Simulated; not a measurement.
Input for the program (plane-wave DFT, PAW):

```yaml
crystal:
  lattice:
    - [2.4118665651, -1.63764888, 0.0223111806]
    - [2.4118665651, 1.63764888, 0.0223111806]
    - [0.0255888578, 0.0, 4.2831748585]
  atoms:
    - { symbol: Nb, position: [0.0, 0.0, 0.0] }
    - { symbol: Ru, position: [0.5, 0.5, 0.5] }
basis:
  ecutwfc: 420
kpoints:
  mp_grid: { grid: [16, 16, 10] }
hamiltonian:
  xc: pbesol
scf:
  occupations: { method: gaussian, width: 0.1 }
output:
  forces: true
  stress: true
  eigenvalues: true
```

Run as
```bash
dft run input.yaml --threads 1 --pin off --max-ram 1331MiB --backend cpu --events-out ev --progress --plain --runs-dir out
```

Theory: DFT PBEsol, scalar-relativistic, plane waves, PAW.

Part of what the program printed, abridged:

```
Pseudopotentials: kind: paw
Pseudopotential: Nb, paw, valence charge 13, recommended cutoff 420 eV (normal)
Pseudopotential: Ru, paw, valence charge 16, recommended cutoff 420 eV (normal)
Functional definition: PBEsol
Crystal: 2 atoms, lattice volume = 33.833 Å³
Basis set: ecut = 420 eV, 651 PW (Γ), exchange–correlation on 40×40×60 points (8 copies of the dense FFT grid, shifted against one another)
Bands: 19, of which v1, the nominal top of the filled ones, is band 15 counted from 1 (14 counted from 0)
Symmetry: 4 space group operations
Space group: C2/m (ITA 12), of the structure as read, at distance tolerance 3.2e-5 Å
k-points: 690 of 2560
Initial density: superposition of atomic densities (neutral atoms: chi_scale 0, normalization atom), corrected by the library's trained network
Initial wavefunctions: pseudopotential atomic-orbital guess
Functional: x = pbesol(κ = 0.804, μ = 0.12345679), c = pbesol(β = 0.046)
SCF iter   1: F=—  HF=-10311.886241 eV  |F-HF|=—  |Δ(HF+E_count)|=         —  Δρ=1.30e-2  dr2=9.14e-2  ethr=1.77e-3  ⟨swp⟩=4.9  Hψ=53079  notcnv=0
SCF iter   2: F=—  HF=-10311.881206 eV  |F-HF|=—  |Δ(HF+E_count)|=   5.03e-3  Δρ=8.39e-3  dr2=5.00e-2  ethr=3.15e-4  ⟨swp⟩=1.0  Hψ=18631  notcnv=0
SCF iter   3: F=—  HF=-10311.876335 eV  |F-HF|=—  |Δ(HF+E_count)|=   4.87e-3  Δρ=1.65e-3  dr2=1.04e-3  ethr=1.72e-4  ⟨swp⟩=1.0  Hψ=12965  notcnv=0
SCF iter   4: F=—  HF=-10311.876256 eV  |F-HF|=—  |Δ(HF+E_count)|=   7.83e-5  Δρ=4.30e-4  dr2=4.16e-5  ethr=3.57e-6  ⟨swp⟩=2.1  Hψ=20209  notcnv=0
SCF iter   5: F=—  HF=-10311.876259 eV  |F-HF|=—  |Δ(HF+E_count)|=   2.31e-6  Δρ=1.05e-4  dr2=2.48e-6  ethr=1.43e-7  ⟨swp⟩=2.0  Hψ=22121  notcnv=0
SCF iter   6: F=—  HF=-10311.876258 eV  |F-HF|=—  |Δ(HF+E_count)|=   5.54e-7  Δρ=2.54e-5  dr2=1.33e-7  ethr=8.56e-9  ⟨swp⟩=2.2  Hψ=22127  notcnv=0
SCF iter   7: F=-10311.876258 eV  HF=-10311.876258 eV  |F-HF|=3.46e-10  |Δ(HF+E_count)|=   2.35e-8  Δρ=4.53e-6  dr2=2.48e-9  ethr=3.45e-10  ⟨swp⟩=4.7  Hψ=43681  notcnv=0
SCF 1 converged in 7 iterations: F = -10311.876258 eV  dr2 = 2.48e-9
SCF converged after 7 iterations
Free energy (F): -10311.876258 eV
Harris-Foulkes:  -10311.876258 eV  (|F-HF|=3.46e-10)
Internal energy: -10311.863745 eV  (E = F + TS)
E sigma→0 (E₀):  -10311.870002 eV
Entropy (-TS):   -0.012513 eV (-6.256 meV/atom)
Fermi energy:    18.800428 eV
--- Per-component energies (eV) ---
  E_band       = -186.022679
  E_kinetic    = 904.532300
  E_local      = -2192.921914  (includes V_loc(G=0)·N_el)
  E_nonlocal   = 466.022889
  E_hartree    = 708.094749
  E_xc         = -362.014355
  E_vxc        = -448.579750  (∫ρ·V_xc dr)
  E_paw        = -6417.091094  (= ΣΔE_a)
  E_vpaw       = -331.266430  (= ΣTr[D̂ρ^β])
  E_aug_tail   = -0.000191  (compensation charges beyond the density's cutoff)
  E_ewald      = -3418.928133
  E_core_change = 0.442005  (= ΣΔE_core)
  E_smearing   = -0.012513  (= −TS)
--- Forces (eV/Å), atoms counted from 1 ---
  atom   1  Nb     0.00000000     0.00000000     0.00000000
  atom   2  Ru     0.00000000     0.00000000     0.00000000
--- Stress (GPa, compression-positive) ---
      -21.067146       0.000000      -0.792183
        0.000000     -15.676831       0.000000
       -0.792182       0.000000     -17.179601
  P = ⅓ Tr σ = -17.9745 GPa (-179.745 kbar)
--- Band table (eV; the first three rows and the last of 690) ---
  k-point 0: bands = ["-53.7867", "-36.2323", "-23.8627", "-23.7127", "-23.5557", "-12.3628", "-11.8806", "-11.7438", "11.9041", "13.8546", "15.6353", "16.3122", "17.0118", "18.4404", "18.4981", "19.3524", "21.2125", "21.2378", "21.5474"]
  k-point 1: bands = ["-53.7867", "-36.2327", "-23.8605", "-23.7125", "-23.5557", "-12.3694", "-11.8820", "-11.7438", "12.0202", "13.9079", "15.6718", "16.4100", "17.0509", "18.3752", "18.4842", "19.1741", "20.9837", "21.1341", "21.5203"]
  k-point 2: bands = ["-53.7867", "-36.2338", "-23.8546", "-23.7120", "-23.5556", "-12.3866", "-11.8855", "-11.7436", "12.3558", "14.0503", "15.7755", "16.6939", "17.1638", "18.1977", "18.4479", "18.6813", "20.3866", "20.8972", "21.4498"]
  k-point 689: bands = ["-53.7458", "-36.0680", "-23.8707", "-23.8302", "-23.7936", "-12.7349", "-12.2600", "-12.2495", "14.9602", "15.4605", "15.4852", "15.9482", "16.9977", "17.7116", "18.8931", "19.7776", "20.1770", "23.5931", "25.3121"]
```

The calculation finished and met its thresholds.

Timing: the PBEsol single point behind this (2 atoms in its input) took 44 s of wall time on one thread (processor not recorded). The program was a development build.
